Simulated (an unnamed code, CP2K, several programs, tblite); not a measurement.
Energy against volume for Cu2Se (started from an entry of an open crystallographic database), at fixed shape and fractional coordinates, computed by several methods (PBE and r2SCAN, where shown, with plane waves in the unnamed code); the cell shown is that of r2SCAN. Space group F-43m (No. 216), cubic; conventional cell a = 5.739 Å, 15.75 Å³ an atom. Cu has 4 Cu at 2.49 Å and 4 Se at 2.49 Å; Cu has 4 Cu at 2.49 Å and 6 Se at 2.87 Å; Se has 10 Cu at 2.49–2.87 Å. Calculated for a static, non-magnetic cell. Energies count from each curve's lowest point; fits are third-order Birch-Murnaghan.

```cif
data_structure
_symmetry_space_group_name_H-M 'F-43m'
_symmetry_Int_Tables_number 216
_cell_length_a 5.7393
_cell_length_b 5.7393
_cell_length_c 5.7393
_cell_angle_alpha 90.000
_cell_angle_beta 90.000
_cell_angle_gamma 90.000
_cell_volume 189.05
loop_
_atom_site_label
_atom_site_type_symbol
_atom_site_symmetry_multiplicity
_atom_site_Wyckoff_symbol
_atom_site_fract_x
_atom_site_fract_y
_atom_site_fract_z
_atom_site_occupancy
Cu1 Cu 4 d 0.25000 0.25000 0.75000 1
Cu2 Cu 4 b 0.50000 0.00000 0.00000 1
Se1 Se 4 a 0.00000 0.00000 0.00000 1
```

Task: GFN1-xTB (tblite), on the shape of the cell shown, as a cluster of 96 atoms at the zone centre, gives
```
V (Å³/atom)  E (meV/atom)
     13.864        187.35
     14.809         72.07
     15.754         15.40
     16.700          0.00
     17.645         14.07
```
What equilibrium volume and bulk modulus follow?

Result: V₀ = 16.67 Å³ an atom and B₀ = 88 GPa.

PBE/SZV (CP2K), on the shape of the cell shown:

| V (Å³/atom) | E (meV/atom) |
| --- | --- |
| 13.864 | 345.34 |
| 14.809 | 179.70 |
| 15.754 | 77.42 |
| 16.700 | 21.60 |
| 17.645 | 0.00 |

The lowest point is an end point, so the minimum isn't bracketed.

Task: PBE, on the shape of its own relaxed cell, gives

| V (Å³/atom) | E (meV/atom) |
| --- | --- |
| 15.308 | 18.75 |
| 15.797 | 4.54 |
| 16.285 | 0.00 |
| 16.774 | 3.57 |
| 17.263 | 13.92 |

What equilibrium volume and bulk modulus follow?

Result: V₀ = 16.30 Å³ an atom and B₀ = 88 GPa.

GFN2-xTB (tblite), on the shape of the cell shown, as a cluster of 96 atoms at the zone centre:
```
V (Å³/atom)  E (meV/atom)
     13.864          0.00
     14.809         33.09
     15.754         69.33
     16.700         97.60
     17.645        129.15
```
The lowest point is an end point, so the minimum isn't bracketed.

Task: r2SCAN, on the shape of its own relaxed cell, gives
```csv
V (Å³/atom),E (meV/atom)
14.809,20.03
15.282,4.80
15.754,0.00
16.227,3.96
16.700,15.30
```
What equilibrium volume and bulk modulus follow?

Result: V₀ = 15.76 Å³ an atom and B₀ = 99 GPa.

Wall time of the runs, where recorded: PBE single point in the unnamed code (5 runs, 3 atoms), 1.3 to 1.5 s each on 2 threads; r2SCAN single point in the unnamed code (5 runs, 3 atoms), 3 to 3.7 s each on 2 threads. They ran on Arm Neoverse V1. Each time covers all that its run computed. The hosts were shared, so the times are rough. The unnamed code was a development build.
